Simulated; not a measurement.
## CaHBr under changes of volume

One of the cells (19.625 Å³/atom); the others are scaled copies at fixed shape and fractional positions:

```
CELL_PARAMETERS angstrom
3.85800 0.00000 0.00000
0.00000 3.85800 0.00000
0.00000 0.00000 7.91100
ATOMIC_POSITIONS crystal
Br 0.50000 0.00000 0.33000
Br 0.00000 0.50000 0.67000
Ca 0.50000 0.00000 0.86000
Ca 0.00000 0.50000 0.14000
H 0.50000 0.50000 0.00000
H 0.00000 0.00000 0.00000
```

```yaml
Program: an electronic-structure code
Functional: PBEsol
Potentials_or_basis: all-electron LAPW, scalar-relativistic
Cutoff: 195 eV (chosen from the basis error)
Basis_error_allowed: 0.001 eV/atom
k_mesh: 7 × 7 × 4
Occupations: fermi-dirac, width 0.05 eV
Spin: no spin polarisation
```

| volume (Å³/atom) | energy over the lowest point (meV/atom) | pressure (GPa) | gap on the mesh (eV) | largest force (eV/Å) |
| --- | --- | --- | --- | --- |
| 18.447 | ? | ? | ? | ? |
| 18.840 | 1.21 | 0.9 | 3.69 | 1.248 |
| 19.232 | 0.00 | 0.1 | 3.69 | 1.192 |
| 19.625 | 0.82 | -0.7 | 3.68 | 1.139 |
| 20.017 | 3.46 | -1.4 | 3.67 | 1.088 |
| 20.410 | 7.75 | -2.1 | 3.66 | 1.038 |
| 20.802 | 13.51 | -2.6 | 3.64 | 0.991 |

Q: What does the run at 18.447 Å³/atom give?

A: Energy over the lowest point 4.66 meV/atom; pressure 1.9 GPa; gap on the mesh 3.69 eV; largest force 1.306 eV/Å.

Worked out: A Birch-Murnaghan fit of order 3 (a polynomial in V^(-2/3)) to the other rows has its minimum at 19.26 Å³/atom with B0 = V·E''(V) = 40 GPa and B' = 4.2 at fixed shape and positions, which overstates the stiffness. It gives 4.68 meV/atom at 18.447 Å³/atom, against the run's 4.66, and -dE/dV = 1.9 GPa, against 1.9. A straight line through the other rows of the gap, of slope -0.503 eV per unit of ln V, extrapolates to 3.71 eV, against the run's 3.69.

Energies are extrapolated to zero smearing.

Caveats: an odd mesh through Γ misses points on the zone boundary, where band edges often lie; forces of over 1 eV/Å show positions far from the minimum, so gaps and moduli don't describe the material at rest (some runs). Spin-orbit coupling on Br is left out.

Run times: 7 timed runs behind this (PBEsol single point; inputs of 6 atoms) needed 4.7 to 5 s of wall time each (median 4.7 s), on 4 threads of Intel Xeon Platinum 8488C (Sapphire Rapids). Launch command: `dft run input.yaml --threads 4 --pin off --max-ram 12288MiB --backend cpu --events-out ev --progress --plain --runs-dir out`. The hosts were shared with other jobs. The program was a development build.
